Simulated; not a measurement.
## LaSb in the rocksalt structure

**What was measured.** A cell as deposited of cubic LaSb (space group Fm-3m), temperature not stated, from the Crystallography Open Database (1990), has a = 6.490 Å and 34.17 Å³/atom.

The computed numbers are results of HSE06, scalar-relativistic (no spin polarisation) in a plane-wave PAW code at 420 eV, Γ-centred 6×6×6 mesh, 0.05 eV Gaussian smearing. The datasets are the program's generated set soft_2.

Space group Fm-3m (No. 225). a = 6.534 Å, b = 6.534 Å, c = 6.534 Å, α = 90.00°, β = 90.00°, γ = 90.00°
| atom | site | symmetry | x | y | z |
| --- | --- | --- | --- | --- | --- |
| La | 4b | m-3m | 0.5000 | 0.0000 | 0.0000 |
| Sb | 4a | m-3m | 0.0000 | 0.0000 | 0.0000 |

The start was a prototype's sites filled with these elements; the Crystallography Open Database holds the compound in this structure.

The cell above was scaled in volume, its shape and atoms being fixed by the lattice's symmetry. Energies are counted from the cell above.

The volume is at zero pressure for this level.

```
V (Å³/atom)  ΔE (meV/atom)  P (GPa)
      33.47           10.6      2.5
      34.17              ?        ?
      34.87            0.0      0.0
      35.57            2.4     -1.1
      36.26            9.3     -2.1
```

Question: Fill in the withheld row.

Answer: ΔE (meV/atom): 2.5, P (GPa): 1.2.

Question: What do the points give for the equilibrium volume, the bulk modulus and its pressure derivative (third-order Birch–Murnaghan)?

Answer: V0 = 34.87 Å³/atom, B0 = 57 GPa, B0′ = 4.0.

B0·V0 = 56.7 GPa × 34.87 Å³ = 12.34 eV/atom sets the scale: near the minimum ΔE ≈ ½ B0 V0 x², with x = V/V0 − 1, and a pressure of 0.6 GPa squeezes the volume by about 1 %. At the ends of the curve: x = −4.0 % predicts 9.9 meV/atom and the run gives 10.6; x = +4.0 % predicts 9.9 meV/atom and the run gives 9.3. Compression costs more and expansion less than the parabola says, since the crystal stiffens as it shrinks; B0′ measures that.

**Comparison.** The computed cell (6.534 Å, 34.87 Å³/atom) differs from the database's by +2.0 % in volume, about +0.7 % in length. The static lattice lacks zero-point motion and thermal expansion, roughly 0.6 to 1.6 % in volume at 300 K (room temperature assumed) by Grüneisen's rule, γ·3k_BT/(B0·V0) with γ of 1 to 2.5, so this level's own overestimate is larger than the figure, nearer 2.7 to 3.6 %.

No spin–orbit coupling, a notable omission for heavy elements. Pressures of hybrids are less tightly converged. For a metal under a hybrid functional this mesh is coarse.

Time and hardware: 5 of the runs behind this (HSE06 single point; inputs of 2 atoms) took 70 s to 7.5 min of wall time each (median 80 s), on 4 threads of Intel Xeon at 2.5 GHz (Skylake/Cascade Lake). Launch command: `dft run input.yaml --threads 4 --pin off --max-ram 8192MiB --backend cpu --events-out ev --progress --plain --runs-dir out`. The hosts were shared, and the program was a development build.
